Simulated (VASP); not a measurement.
Here is a VASP 6.6.1 calculation.

The input INCAR:

```
ALGO = Normal ; EDIFF = 1E-5
EDIFFG = -0.03 ; ENCUT = 350
GGA = PS ; IBRION = 2
ISIF = 2 ; ISMEAR = 0
ISPIN = 2 ; KPAR = 2
LASPH = True ; LCHARG = False
LORBIT = 11 ; LREAL = Auto
LWAVE = False ; MAGMOM = 0 0 0 0 0 0 0 0 0 0 0 0.5 0.5 0.5 0 0 0 0 0 0.5 0 0 0
NELECT = 204.0 ; NELM = 120
NSW = 40 ; PREC = Accurate
SIGMA = 0.03
```

File KPOINTS:

```
k-points
0
Gamma
  2 2 2
```

The input POSCAR:

```
In11P12
1.0
    0.0000000000      8.8030500000      8.8030500000
    5.8687000000      0.0000000000      5.8687000000
    5.8687000000      5.8687000000      0.0000000000
In P
11 12
Direct
    0.0000000000      0.0000000000      0.5000000000
    0.0000000000      0.5000000000      0.0000000000
    0.0000000000      0.5000000000      0.5000000000
    0.3333330000      0.0000000000      0.0000000000
    0.3333330000      0.0000000000      0.5000000000
    0.3333330000      0.5000000000      0.0000000000
    0.3333330000      0.5000000000      0.5000000000
    0.6666670000      0.0000000000      0.0000000000
    0.6666670000      0.0000000000      0.5000000000
    0.6666670000      0.5000000000      0.0000000000
    0.6666670000      0.5000000000      0.5000000000
    0.0833333333      0.1250000000      0.1250000000
    0.0833333333      0.1250000000      0.6250000000
    0.0833333333      0.6250000000      0.1250000000
    0.0833333333      0.6250000000      0.6250000000
    0.4166663333      0.1250000000      0.1250000000
    0.4166663333      0.1250000000      0.6250000000
    0.4166663333      0.6250000000      0.1250000000
    0.4166663333      0.6250000000      0.6250000000
    0.7500003333      0.1250000000      0.1250000000
    0.7500003333      0.1250000000      0.6250000000
    0.7500003333      0.6250000000      0.1250000000
    0.7500003333      0.6250000000      0.6250000000
```

Potentials or basis: VASP PAW PBE potentials, release 64 (In_d, P).

Run with:

```console
$ cat potpaw_PBE.64/In_d/POTCAR potpaw_PBE.64/P/POTCAR > POTCAR
$ mpirun -np 4 vasp_std > vasp.out
```

Q: What does it give for the site moments?

A: In +0.01, +0.00, -0.00; P +0.14, -0.01, +0.03, +0.00, -0.00 μB.

Q: What does it give for the band gap on the k mesh?

A: None (metal or under the smearing width).

Q: Predict the net moment.

A: 1.01 μB per cell.

Q: What does it give for the energy gained by relaxing?

A: 13.1 meV/atom.

Final structure:
```xyz
23
Lattice="0.0000 8.8031 8.8031 5.8687 0.0000 5.8687 5.8687 5.8687 0.0000" Properties=species:S:1:pos:R:3 pbc="T T T"
In    2.9417    2.9233    0.0544
In    2.9417    0.0544    2.9233
In    5.8176    2.9287    2.9287
In    0.0385    2.8950    2.8950
In    2.9891    5.8133    2.8855
In    2.9891    2.8855    5.8133
In    5.8760    5.8566    5.8566
In    0.0712    5.9344    5.9344
In    2.8615    8.7386    5.9370
In    2.8615    5.9370    8.7386
In    5.8598    8.8142    8.8142
P     1.3884    1.3735    1.3735
P     4.5034    4.4704    1.3662
P     4.5034    1.3662    4.4704
P     7.3541    4.3876    4.3876
P     1.4732    4.4026    4.4026
P     4.3885    7.3420    4.4024
P     4.3885    4.4024    7.3420
P     7.3473    7.3376    7.3376
P     1.2900    7.5108    7.5108
P     4.3980   10.2738    7.3175
P     4.3980    7.3175   10.2738
P     7.3498   10.2775   10.2775
```

Caveat: the k mesh is coarse (spacing up to 0.46 Å⁻¹), so the values aren't converged; the cell is charged against a uniform background, so pressure and absolute levels hang on convention.

Run time: the PBEsol relaxation behind this (23 atoms in its input) took 42 min on 4 MPI ranks of Intel Xeon Platinum 8375C (Ice Lake). The host was shared with other jobs.
